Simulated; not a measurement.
YSb: equation of state with r2SCAN

The system is YSb.

```
CELL_PARAMETERS angstrom
0.00000 3.09500 3.09500
3.09500 0.00000 3.09500
3.09500 3.09500 0.00000
ATOMIC_POSITIONS crystal
Sb 0.00000 0.00000 0.00000
Y 0.50000 0.50000 0.50000
```

| Item | Value |
| --- | --- |
| Program | unnamed code |
| Task | equation of state |
| Functional | r2SCAN |
| Potentials or basis | built-in PAW |
| Cutoff | 500 eV |
| Density cutoff | 2000 eV |
| k mesh | 8 × 8 × 8 |
| Occupations | fermi-dirac, width 0.05 eV |
| Spin | no spin polarisation |

The equilibrium volume is 29.93 Å³/atom, the bulk modulus is 63 GPa and the pressure derivative of the bulk modulus is 4.0.

Energy against volume, from the lowest point:
```tsv
volume (Å³/atom)	energy (meV/atom)
27.868	30.91
28.461	14.85
29.054	4.74
29.647	0.00
30.240	0.12
30.833	4.64
31.426	13.16
```

All runs of the series together: 18 s on 2 threads of Arm Neoverse V2, on a shared host.

Caveat: the PAW data sets were made with another functional, which shifts forces and pressure a little. The run has no spin-orbit coupling, so splittings on Sb are missing.
